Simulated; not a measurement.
Point defect: H interstitial in GaP

The calculation used DFT PBE, scalar-relativistic, plane waves, PAW. Run with 420 eV cutoff, 2×2×2 k-mesh, shifted by half a step, Gaussian smearing of 0.01 eV, collinear spin in charge 0 alone.

Host crystal, relaxed:

```
Ga P
1.0
     3.88110    0.00000    0.00000
    -1.94055    3.36113    0.00000
     0.00000    0.00000    6.39383
Ga P
2 2
Direct
  0.66667 0.33333 0.49995
  0.33333 0.66667 0.99995
  0.66667 0.33333 0.87405
  0.33333 0.66667 0.37405
```

Supercell of 48 atoms, rows in host cell vectors: 2 0 -1; -2 -2 -1; 0 2 -1. Atoms relax at the host's cell, keeping the symmetry that the supercell leaves at the site. The cell is small, so energies carry finite-size errors of tenths of an eV. The host's Kohn–Sham gap is 1.29 eV.

Defect: H interstitial at (0.000, 0.000, 0.429) of the host cell, charge -1.

Give the relaxed supercell.

```
CELL_PARAMETERS angstrom
7.76219 0.00000 -6.39383
-3.88110 -6.72226 -6.39383
-3.88110 6.72226 -6.39383
ATOMIC_POSITIONS crystal
Ga 0.16658 0.33432 0.99965
Ga 0.33149 0.49880 0.66459
Ga 0.99965 0.16658 0.33432
Ga 0.82920 0.49468 0.16243
Ga 0.49468 0.16243 0.82920
Ga 0.66459 0.33149 0.49880
Ga 0.33432 0.99965 0.16658
Ga 0.99651 0.66535 0.83046
Ga 0.16243 0.82920 0.49468
Ga 0.66535 0.83046 0.99651
Ga 0.83046 0.99651 0.66535
Ga 0.49880 0.66459 0.33149
Ga 0.84411 0.14479 0.99477
Ga 0.99862 0.33495 0.66360
Ga 0.66360 0.99862 0.33495
Ga 0.50201 0.33108 0.16347
Ga 0.14479 0.99477 0.84411
Ga 0.33108 0.16347 0.50201
Ga 0.99477 0.84411 0.14479
Ga 0.66570 0.49481 0.83398
Ga 0.83398 0.66570 0.49481
Ga 0.33495 0.66360 0.99862
Ga 0.49481 0.83398 0.66570
Ga 0.16347 0.50201 0.33108
P 0.04280 0.21453 0.87172
P 0.20711 0.37479 0.53854
P 0.87172 0.04280 0.21453
P 0.71129 0.36421 0.03813
P 0.36421 0.03813 0.71129
P 0.53854 0.20711 0.37479
P 0.21453 0.87172 0.04280
P 0.87200 0.54131 0.70500
P 0.03813 0.71129 0.36421
P 0.54131 0.70500 0.87200
P 0.70500 0.87200 0.54131
P 0.37479 0.53854 0.20711
P 0.04009 0.37452 0.20777
P 0.20714 0.54243 0.87355
P 0.87355 0.20714 0.54243
P 0.70733 0.53927 0.37272
P 0.37452 0.20777 0.04009
P 0.53927 0.37272 0.70733
P 0.20777 0.04009 0.37452
P 0.87185 0.70362 0.03920
P 0.03920 0.87185 0.70362
P 0.54243 0.87355 0.20714
P 0.70362 0.03920 0.87185
P 0.37272 0.70733 0.53927
H 0.95825 0.95825 0.95825
```
Around the defect: 3 Ga at 2.14 Å. The run ended with a moment of 0.00 μB (no spin polarisation).

Wall time of the runs, where recorded: PBE single point (48 atoms), 14 s; PBE relaxation (3 runs, 49 atoms), 96 s to 6.2 min each. They ran on 4 threads of Intel Xeon 6975P-C (Granite Rapids). Launch command: `dft run input.yaml --threads 4 --pin off --max-ram 6144MiB --backend cpu --events-out ev --progress --plain --runs-dir out`. The times give a sense of scale, and aren't a controlled comparison. The machines were shared, and the program was a development build.
